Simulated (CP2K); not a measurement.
Input of a CP2K 2026.2 run:

The input sio2_scf.inp:

```
&GLOBAL
  PROJECT sio2_scf
  RUN_TYPE ENERGY_FORCE
  PRINT_LEVEL LOW
&END GLOBAL
&FORCE_EVAL
  METHOD QS
  STRESS_TENSOR ANALYTICAL
  &DFT
    BASIS_SET_FILE_NAME BASIS_MOLOPT_UZH
    POTENTIAL_FILE_NAME POTENTIAL_UZH
    &MGRID
      CUTOFF 600
      REL_CUTOFF 60
      NGRIDS 5
    &END MGRID
    &QS
      METHOD GPW
      EPS_DEFAULT 1.0E-9
    &END QS
    &KPOINTS
      SCHEME MONKHORST-PACK 4 4 4
      GAMMA_CENTERED T
      SYMMETRY T
      SYMMETRY_BACKEND SPGLIB
    &END KPOINTS
    &SCF
      SCF_GUESS ATOMIC
      EPS_SCF 1.0E-6
      MAX_SCF 100
      ADDED_MOS 24
      CHOLESKY OFF
      EPS_EIGVAL 1.0E-7
      &DIAGONALIZATION ON
        ALGORITHM STANDARD
      &END DIAGONALIZATION
      &MIXING ON
        METHOD BROYDEN_MIXING
        ALPHA 0.4
        BETA 1.5
        NBUFFER 8
      &END MIXING
      &SMEAR ON
        METHOD FERMI_DIRAC
        ELECTRONIC_TEMPERATURE 580.23
      &END SMEAR
    &END SCF
    &XC
      &XC_FUNCTIONAL PBE
      &END XC_FUNCTIONAL
      &VDW_POTENTIAL
        POTENTIAL_TYPE PAIR_POTENTIAL
        &PAIR_POTENTIAL
          TYPE DFTD3
          REFERENCE_FUNCTIONAL PBE
          PARAMETER_FILE_NAME dftd3.dat
          R_CUTOFF 20
        &END PAIR_POTENTIAL
      &END VDW_POTENTIAL
    &END XC
    &PRINT
      &KPOINTS ON
      &END KPOINTS
      &MULLIKEN ON
      &END MULLIKEN
      &MO ON
        ENERGIES T
        OCCUPATION_NUMBERS T
        &EACH
          QS_SCF 0
        &END EACH
        ADD_LAST NUMERIC
      &END MO
    &END PRINT
  &END DFT
  &SUBSYS
    &CELL
      ABC 5.2839246529 5.2839246529 5.2839246530
      ALPHA_BETA_GAMMA 97.5956675966 97.5956675970 97.5956675972
      PERIODIC XYZ
    &END CELL
    &COORD
      Si  0.6533041690 2.0478490190 3.7046343838
      Si  1.9435255601 3.5215446168 1.4718151271
      Si  3.2337469511 1.0903124005 2.5882247555
      O   1.2967904535 3.4907384135 0.0000000000
      O   3.2886974330 -0.2660665971 1.7264408221
      O   -0.6984367664 1.2151322079 3.4500086888
      O   3.0832358228 2.3718841164 1.6020501968
      O   1.9435255601 1.0701028805 3.5743993141
      O   0.8038152973 3.2177190395 2.5882247555
    &END COORD
    &KIND Si
      BASIS_SET DZVP-MOLOPT-PBE-GTH-q4
      POTENTIAL GTH-PBE-q4
    &END KIND
    &KIND O
      BASIS_SET DZVP-MOLOPT-PBE-GTH-q6
      POTENTIAL GTH-PBE-q6
    &END KIND
    &PRINT
      &ATOMIC_COORDINATES ON
      &END ATOMIC_COORDINATES
      &CELL ON
      &END CELL
    &END PRINT
  &END SUBSYS
  &PRINT
    &FORCES ON
    &END FORCES
    &STRESS_TENSOR ON
    &END STRESS_TENSOR
  &END PRINT
&END FORCE_EVAL
```

Potentials or basis: POTENTIAL_UZH Si GTH-PBE-q4, O GTH-PBE-q6; DZVP-MOLOPT-PBE-GTH basis.

The run is started by

```sh
$ OMP_NUM_THREADS=1 mpirun -n 2 cp2k.psmp -i sio2_scf.inp -o sio2_scf.out
```

Problem. Predict the largest force.

Solution. 0.419 eV/Å.

Problem. What does it give for the band gap on the k mesh?

Solution. 6.48 eV, direct.

Problem. Estimate the pressure.

Solution. 3.2 GPa.

Forces in eV/Å, atoms in the order of the input:
```
Si   0.135  0.018 -0.117
Si   0.000 -0.136  0.117
Si  -0.135  0.118  0.000
O   -0.218  0.190  0.000
O    0.218  0.029 -0.188
O    0.000 -0.219  0.188
O    0.316  0.042 -0.273
O    0.000 -0.318  0.273
O   -0.316  0.276  0.000
```

Caveat: the basis of atomic orbitals isn't converged, which shifts pressures, moduli and gaps. A k mesh can miss the band edges.

Time and hardware: a run of the PBE+D3 single point behind this (9 atoms in its input) needed 59 s (wall time) on 2 MPI ranks of Intel Xeon Platinum 8259CL (Skylake/Cascade Lake). The host was shared, so the time is rough.
